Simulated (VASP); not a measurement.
# Zn8Cl15 (a cell with a defect) in VASP: a series of runs

The runs below take Zn8Cl15 (a cell with a defect) through single point, with PBE.

Everything below comes from runs of VASP 6.6.1. Logs are shortened: lines on timing, memory, paths and dates and some standing lists are left out, and cuts for length are marked.

## 1. The cell of the first run

The cell holds a defect, 23 atoms: a = 8.277 Å, b = 8.277 Å, c = 10.104 Å, α = 90.00°, β = 90.00°, γ = 90.00°.

## 2. Single point, PBE

INCAR reads:

```
SYSTEM = Zn8Cl15
PREC = Accurate
ENCUT = 400
EDIFF = 1E-6
ISMEAR = 0
SIGMA = 0.05
LREAL = .False.
LASPH = .True.
NELM = 120
ALGO = Normal
ISIF = 2
LWAVE = .False.
LCHARG = .False.
GGA = PE
NELECT = 200.0
NBANDS = 118
GGA_COMPAT = .False.
```

KPOINTS reads:

```
Automatic mesh
0
Gamma
  2 2 2
  0 0 0
```

POSCAR reads:

```
Zn8Cl15
1.0
    5.8527458392     -5.8527458392      0.0000000000
   -5.8527458392     -5.8527458392      0.0000000000
    0.0000000000      0.0000000000    -10.1037666094
Zn Cl
8 15
Direct
    0.0314624973      0.5745472454      0.5458945375
    0.4803113064      0.4994602671     -0.0151248545
    0.4951320422     -0.0129590456      0.4977618936
    0.0266673121      0.0194464279      0.0153366567
    0.6920275733      0.2561769366      0.2249178042
    0.2511429747      0.2350327586      0.7481953307
    0.2643272137      0.7378464944      0.2428840743
    0.7349640866      0.7724796402      0.7637685329
    0.4846778893      0.2607260834      0.8688597371
    0.4863452264      0.7526550992      0.3779028305
    0.9422560199      0.7854169865      0.9150669604
    0.7126836898      0.4870019267      0.1155790751
    0.2603258439      0.4645445189      0.6116122075
    0.2720107013      0.9635772089      0.1106039008
    0.7270869293      0.9883817201      0.6228071415
    0.0221792478      0.2348097009      0.8749225256
    0.4938551202      0.2226786428      0.3698315831
    0.4894629083      0.7280049599      0.8584725217
    0.0227169441      0.7226995014      0.3628988220
    0.2590069758      0.0087077077      0.6177421987
    0.8854705368      0.0743804723      0.2129128753
    0.7957879307      0.5347277305      0.6445600192
    0.2596047294      0.5044730424      0.1209270807
```

Potentials or basis: VASP PAW PBE potentials, release 64 (Zn, Cl).

Run with:

```bash
$ cat potpaw_PBE.64/Zn/POTCAR potpaw_PBE.64/Cl/POTCAR > POTCAR
$ mpirun -np 1 vasp_std > vasp.out
```

OUTCAR:

```text
SYSTEM = Zn8Cl15
   PREC = Accurate
   ENCUT = 400
   EDIFF = 1E-6
   ISMEAR = 0
   LREAL = .False.
   LASPH = .True.
   NELM = 120
   ISIF = 2
   GGA = PE
   NELECT = 200.0

 ion  position               nearest neighbor table
   1  0.031  0.575  0.546-  13 2.20  22 2.22  19 2.22
   2  0.480  0.499  0.985-  18 2.28  23 2.29   9 2.30  12 2.34
   3  0.495  0.987  0.498-  10 2.29  15 2.30  20 2.31  17 2.34
   4  0.027  0.019  0.015-  16 2.28  14 2.29  11 2.29  21 2.36
   5  0.692  0.256  0.225-  21 2.20  12 2.21  17 2.22
   6  0.251  0.235  0.748-  16 2.29  20 2.29   9 2.30  13 2.35
   7  0.264  0.738  0.243-  23 2.29  10 2.29  14 2.30  19 2.34
   8  0.735  0.772  0.764-  18 2.28  15 2.29  11 2.30  22 2.36
   9  0.485  0.261  0.869-   6 2.30   2 2.30
  10  0.486  0.753  0.378-   3 2.29   7 2.29
  11  0.942  0.785  0.915-   4 2.29   8 2.30
  12  0.713  0.487  0.116-   5 2.21   2 2.34
  13  0.260  0.465  0.612-   1 2.20   6 2.35
  14  0.272  0.964  0.111-   4 2.29   7 2.30
  15  0.727  0.988  0.623-   8 2.29   3 2.30
  16  0.022  0.235  0.875-   4 2.28   6 2.29
  17  0.494  0.223  0.370-   5 2.22   3 2.34
  18  0.489  0.728  0.858-   8 2.28   2 2.28
  19  0.023  0.723  0.363-   1 2.22   7 2.34
  20  0.259  0.009  0.618-   6 2.29   3 2.31
  21  0.885  0.074  0.213-   5 2.20   4 2.36
  22  0.796  0.535  0.645-   1 2.22   8 2.36
  23  0.260  0.504  0.121-   2 2.29   7 2.29

  LATTYP: Found a simple tetragonal cell.
 ALAT       =     8.2770325429
 C/A-ratio  =     1.2206991524

  Lattice vectors:

 A1 = (   5.8527458392,  -5.8527458392,   0.0000000000)
 A2 = (  -5.8527458392,  -5.8527458392,   0.0000000000)
 A3 = (   0.0000000000,   0.0000000000, -10.1037666094)

Analysis of symmetry for initial positions (statically):
=====================================================================
 Subroutine PRICEL returns:
 Original cell was already a primitive cell.

 Routine SETGRP: Setting up the symmetry group for a
 simple tetragonal supercell.

 Subroutine GETGRP returns: Found  1 space group operations
 (whereof  1 operations were pure point group operations)
 out of a pool of 16 trial point group operations.

The static configuration has the point symmetry C_1 .

Analysis of symmetry for dynamics (positions and initial velocities):
=====================================================================
 Subroutine PRICEL returns:
 Original cell was already a primitive cell.

 Routine SETGRP: Setting up the symmetry group for a
 simple tetragonal supercell.

 Subroutine GETGRP returns: Found  1 space group operations
 (whereof  1 operations were pure point group operations)
 out of a pool of 16 trial point group operations.

The dynamic configuration has the point symmetry C_1 .

 Subroutine INISYM returns: Found  1 space group operations
 (whereof  1 operations are pure point group operations),
 and found     1 'primitive' translations

----------------------------------------------------------------------------------------

                                     Primitive cell

  volume of cell :     692.2017

  direct lattice vectors                    reciprocal lattice vectors
     5.852745839 -5.852745839  0.000000000     0.085429987 -0.085429987  0.000000000
    -5.852745839 -5.852745839  0.000000000    -0.085429987 -0.085429987  0.000000000
     0.000000000  0.000000000-10.103766609     0.000000000  0.000000000 -0.098972991

  length of vectors
     8.277032543  8.277032543 10.103766609     0.120816246  0.120816246  0.098972991

  position of ions in fractional coordinates (direct lattice)
     0.031462497  0.574547245  0.545894537
     0.480311306  0.499460267  0.984875145
     0.495132042  0.987040954  0.497761894
     0.026667312  0.019446428  0.015336657
     0.692027573  0.256176937  0.224917804
     0.251142975  0.235032759  0.748195331
[... 15 lines left out ...]
     0.795787931  0.534727731  0.644560019
     0.259604729  0.504473042  0.120927081

  ion indices of the primitive-cell ions
   primitive index   ion index
                 1           1
                 2           2
                 3           3
                 4           4
                 5           5
                 6           6
[... 15 lines left out ...]
                22          22
                23          23

----------------------------------------------------------------------------------------

 KPOINTS: Automatic mesh

Automatic generation of k-mesh.
 Grid dimensions read from file:
 generate k-points for:    2    2    2

 Generating k-lattice:

  Cartesian coordinates                     Fractional coordinates (reciprocal lattice)
     0.042714993 -0.042714993  0.000000000     0.500000000  0.000000000  0.000000000
    -0.042714993 -0.042714993  0.000000000     0.000000000  0.500000000  0.000000000
     0.000000000  0.000000000 -0.049486495     0.000000000  0.000000000  0.500000000

  Length of vectors
     0.060408123  0.060408123  0.049486495

  Shift w.r.t. Gamma in fractional coordinates (k-lattice)
     0.000000000  0.000000000  0.000000000

 Subroutine IBZKPT returns following result:
 ===========================================

 Found      8 irreducible k-points:

 Following reciprocal coordinates:
            Coordinates               Weight
  0.000000  0.000000  0.000000      1.000000
  0.500000  0.000000  0.000000      1.000000
  0.000000  0.500000  0.000000      1.000000
  0.500000  0.500000  0.000000      1.000000
  0.000000  0.000000  0.500000      1.000000
  0.500000  0.000000  0.500000      1.000000
  0.000000  0.500000  0.500000      1.000000
  0.500000  0.500000  0.500000      1.000000
   k-points           NKPTS =      8   k-points in BZ     NKDIM =      8   number of bands    NBANDS=    118
   number of dos      NEDOS =    301   number of ions     NIONS =     23
   total plane-waves  NPLWV = 204120
   dimension x,y,z NGX =    54 NGY =   54 NGZ =   70
   dimension x,y,z NGXF=   108 NGYF=  108 NGZF=  140
   ions per type =               8  15
   NGX,Y,Z   is equivalent  to a cutoff of  10.85, 10.85, 11.52 a.u.
   NGXF,Y,Z  is equivalent  to a cutoff of  21.69, 21.69, 23.04 a.u.
 SYSTEM =  Zn8Cl15
   PREC   = accura    normal or accurate (medium, high low for compatibility)
   ISTART =      0    job   : 0-new  1-cont  2-samecut
   ICHARG =      2    charge: 1-file 2-atom 10-const
   ISPIN  =      1    spin polarized calculation?
   LNONCOLLINEAR =      F non collinear calculations
   LSORBIT =      F    spin-orbit coupling
   LASPH  =      T    aspherical Exc in radial PAW
   ENCUT  =  400.0 eV  29.40 Ry    5.42 a.u.  13.50 13.50 16.48*2*pi/ulx,y,z
   NELM   =    120;   NELMIN=  2; NELMDL= -5     # of ELM steps
   EDIFF  = 0.1E-05   stopping-criterion for ELM
   LREAL  =      F    real-space projection
   EDIFFG = 0.1E-04   stopping-criterion for IOM
   NSW    =      0    number of steps for IOM
   IBRION =     -1    ionic relax: 0-MD 1-quasi-New 2-CG
   NFREE  =      0    steps in history (QN), initial steepest desc. (CG)
   ISIF   =      2    stress and relaxation
   ISYM   =      2    0-nonsym 1-usesym 2-fastsym
   POTIM  = 0.5000    time-step for ionic-motion
   TEBEG  =    0.0;   TEEND  =   0.0 temperature during run
   PSTRESS=    0.0 pullay stress
   NELECT =     200.0000    total number of electrons
   NUPDOWN=      -1.0000    fix difference up-down
   EMIN   =  10.00;   EMAX   =-10.00  energy-range for DOS
   EFERMI =   0.00;   METHOD = LEGACY
   ISMEAR =     0;   SIGMA  =   0.05  broadening in eV -4-tet -1-fermi 0-gaus
   EFERMI_NEDOS =   21; number of points for ismear=-14 and -15
   IALGO  =     38    algorithm
   IMIX   =      4    mixing-type and parameters
     AMIX     =   0.40;   BMIX     =  1.00
     AMIX_MAG =   1.60;   BMIX_MAG =  1.00
  volume/ion in A,a.u.               =      30.10       203.10
  Fermi-wavevector in a.u.,A,eV,Ry     =   1.082282  2.045217 15.936985  1.171335
  Thomas-Fermi vector in A             =   2.218320
   LORBIT       =      0    0 simple, 1 ext, 2 COOP (PROOUT), +10 PAW based schemes
   GGA     = PE    functional components
   LHFCALC =     F    Hartree Fock is set to
   AEXX    =    0.0000 exact exchange contribution
   IVDW    =     0    specifies the selected vdW correction
   LEPSILON=     F    determine dielectric tensor
   LRPA    =     F    only Hartree local field effects (RPA)
 non-spin polarized calculation
 Gauss-broadening in eV      SIGMA  =   0.05
  energy-cutoff  :      400.00
  volume of cell :      692.20
 maximum number of plane-waves:     12649
 NGX is ok and might be reduce to    54
   NGX = 27   NGY = 27   NGZ = 33

 number of electron     199.9999982 magnetization

 Free energy of the ion-electron system (eV)
  ---------------------------------------------------
  ext. energy  EPLUGINS =         0.00000000
  ---------------------------------------------------
  free energy    TOTEN  =       -61.88705377 eV

  energy without entropy =      -61.88705377  energy(sigma->0) =      -61.88705377

 E-fermi :  -1.9400     XC(G=0):  -7.3284

 val. band max:       -2.2259769731   @ k =   0.0000   0.0000   0.0000
 cond. band min:       1.7171543519   @ k =   0.0000   0.0000   0.0000
 fundamental gap:      3.9431313251
 Fermi energy:        -1.9399768853

 k-point     1 :       0.0000    0.0000    0.0000
  band No.  band energies     occupation
      1     -15.9089      2.00000
      2     -15.7501      2.00000
      3     -15.6520      2.00000
      4     -15.6330      2.00000
      5     -15.6069      2.00000
      6     -15.5810      2.00000
[... 104 lines left out ...]
    111       4.7774      0.00000
    112       4.9246      0.00000

 k-point     2 :       0.5000    0.0000    0.0000
  band No.  band energies     occupation
      1     -15.8334      2.00000
      2     -15.8231      2.00000
      3     -15.6776      2.00000
      4     -15.6370      2.00000
      5     -15.6176      2.00000
      6     -15.5761      2.00000
[... 104 lines left out ...]
    111       5.1006      0.00000
    112       5.1301      0.00000

 k-point     3 :       0.0000    0.5000    0.0000
  band No.  band energies     occupation
      1     -15.8421      2.00000
      2     -15.8135      2.00000
      3     -15.6936      2.00000
      4     -15.6257      2.00000
      5     -15.5979      2.00000
      6     -15.5730      2.00000
[... 104 lines left out ...]
    111       5.1309      0.00000
    112       5.2113      0.00000

 k-point     4 :       0.5000    0.5000    0.0000
  band No.  band energies     occupation
      1     -15.8285      2.00000
      2     -15.7734      2.00000
      3     -15.7154      2.00000
      4     -15.6809      2.00000
      5     -15.5993      2.00000
      6     -15.5513      2.00000
[... 104 lines left out ...]
    111       5.1232      0.00000
    112       5.2293      0.00000

 k-point     5 :       0.0000    0.0000    0.5000
  band No.  band energies     occupation
      1     -15.8565      2.00000
      2     -15.8283      2.00000
      3     -15.6677      2.00000
      4     -15.6219      2.00000
      5     -15.6158      2.00000
      6     -15.5644      2.00000
[... 104 lines left out ...]
    111       5.0644      0.00000
    112       5.0886      0.00000

 k-point     6 :       0.5000    0.0000    0.5000
  band No.  band energies     occupation
      1     -15.8170      2.00000
      2     -15.8018      2.00000
      3     -15.7258      2.00000
      4     -15.6957      2.00000
      5     -15.5749      2.00000
      6     -15.5432      2.00000
[... 104 lines left out ...]
    111       5.1752      0.00000
    112       5.2984      0.00000

 k-point     7 :       0.0000    0.5000    0.5000
  band No.  band energies     occupation
      1     -15.8303      2.00000
      2     -15.7939      2.00000
      3     -15.7217      2.00000
      4     -15.6834      2.00000
      5     -15.5801      2.00000
      6     -15.5498      2.00000
[... 104 lines left out ...]
    111       5.1840      0.00000
    112       5.3578      0.00000

 k-point     8 :       0.5000    0.5000    0.5000
  band No.  band energies     occupation
      1     -15.8287      2.00000
      2     -15.7729      2.00000
      3     -15.6990      2.00000
      4     -15.6820      2.00000
      5     -15.6093      2.00000
      6     -15.5702      2.00000
[... 104 lines left out ...]
    111       5.1791      0.00000
    112       5.2593      0.00000
 [bands above 112 left out]

------------------------ aborting loop because EDIFF is reached ----------------------------------------

  FORCE on cell =-STRESS in cart. coord.  units (eV):
  Direction    XX          YY          ZZ          XY          YZ          ZX
  --------------------------------------------------------------------------------------
  -------------------------------------------------------------------------------------
  Total       -4.1051779     -5.4935117     -5.8314031     -0.2507047      0.0254126      0.0592796
  in kB       -9.5018886    -12.7153408    -13.4974279     -0.5802837      0.0588202      0.1372092
  external PRESSURE =     -11.9048858 kB  Pullay stress =       0.0000000 kB

 VOLUME and BASIS-vectors are now :
 -----------------------------------------------------------------------------
  energy-cutoff  :      400.00
  volume of cell :      692.20
      direct lattice vectors                 reciprocal lattice vectors
     5.852745839 -5.852745839  0.000000000     0.085429987 -0.085429987  0.000000000
    -5.852745839 -5.852745839  0.000000000    -0.085429987 -0.085429987  0.000000000
     0.000000000  0.000000000-10.103766609     0.000000000  0.000000000 -0.098972991

 POSITION                                       TOTAL-FORCE (eV/Angst)
 -----------------------------------------------------------------------------------
     -3.17854     -3.54682     -5.51559         0.002145      0.000860     -0.009132
     -0.11207     -5.73435     -9.95095        -0.021255     -0.003703      0.014664
     -2.87902     -8.67478     -5.02927         0.012471      0.000500     -0.010424
      0.04226     -0.26989     -0.15496        -0.019663      0.001469      0.021010
      2.55092     -5.54960     -2.27252        -0.033632      0.021450      0.018834
      0.09429     -2.84546     -7.55959         0.004986      0.008626     -0.010908
[... 15 lines left out ...]
      1.52792     -7.78717     -6.51248         0.003038      0.016104      0.001123
     -1.43315     -4.47195     -1.22182         0.005630      0.007875     -0.004114
 -----------------------------------------------------------------------------------
    total drift:                               -0.000035     -0.002065     -0.002911

  FREE ENERGIE OF THE ION-ELECTRON SYSTEM (eV)
  ---------------------------------------------------
  free  energy   TOTEN  =       -61.8870537684 eV

  energy  without entropy=      -61.8870537684  energy(sigma->0) =      -61.88705377
```

Wall time 29 min (1 thread of Intel Xeon 8259CL, shared host); peak memory 0.66 GiB.

What came out:

```yaml
Free_energy: -61.8871 eV
Largest_force: 0.087 eV/Å
```

Forces on the atoms (eV/Å):
```
Zn   0.002  0.001 -0.009
Zn  -0.021 -0.004  0.015
Zn   0.012  0.001 -0.010
Zn  -0.020  0.001  0.021
Zn  -0.034  0.021  0.019
Zn   0.005  0.009 -0.011
Zn  -0.017 -0.014  0.006
Zn   0.018 -0.038 -0.015
Cl   0.020 -0.003 -0.005
Cl   0.022 -0.015 -0.002
Cl   0.012  0.014  0.018
Cl   0.027 -0.029  0.000
Cl   0.015 -0.020  0.001
Cl   0.014 -0.021 -0.009
Cl  -0.008 -0.020  0.002
Cl  -0.019  0.001 -0.007
Cl  -0.025 -0.012 -0.003
Cl  -0.024  0.013 -0.014
Cl  -0.007 -0.007  0.000
Cl  -0.002  0.014 -0.005
Cl   0.022  0.084  0.011
Cl   0.003  0.016  0.001
Cl   0.006  0.008 -0.004
```

Levels at points of the mesh, in eV from the Fermi level:
| k point | band 98 | band 99 | band 100 | band 101 | band 102 | band 103 |
| --- | --- | --- | --- | --- | --- | --- |
| (0.00, 0.00, 0.00) | -0.35 | -0.32 | -0.29 | 3.66 | 4.92 | 5.12 |
| (0.50, 0.00, 0.00) | -0.44 | -0.42 | -0.33 | 4.30 | 4.42 | 5.09 |
| (0.00, 0.50, 0.00) | -0.42 | -0.41 | -0.35 | 4.39 | 4.40 | 5.05 |
| (0.50, 0.50, 0.00) | -0.45 | -0.37 | -0.34 | 4.57 | 4.74 | 4.93 |
| (0.00, 0.00, 0.50) | -0.46 | -0.39 | -0.34 | 4.23 | 4.32 | 5.00 |
| (0.50, 0.00, 0.50) | -0.40 | -0.36 | -0.32 | 4.53 | 4.56 | 4.81 |
| (0.00, 0.50, 0.50) | -0.40 | -0.39 | -0.32 | 4.47 | 4.59 | 4.81 |
| (0.50, 0.50, 0.50) | -0.45 | -0.41 | -0.33 | 4.63 | 4.73 | 4.96 |

Caveat: the cell carries a net charge on a neutralising background, which shifts energy and pressure; the cell is charged against a uniform background, so pressure and absolute levels hang on convention.

[end of part 1 of 2]
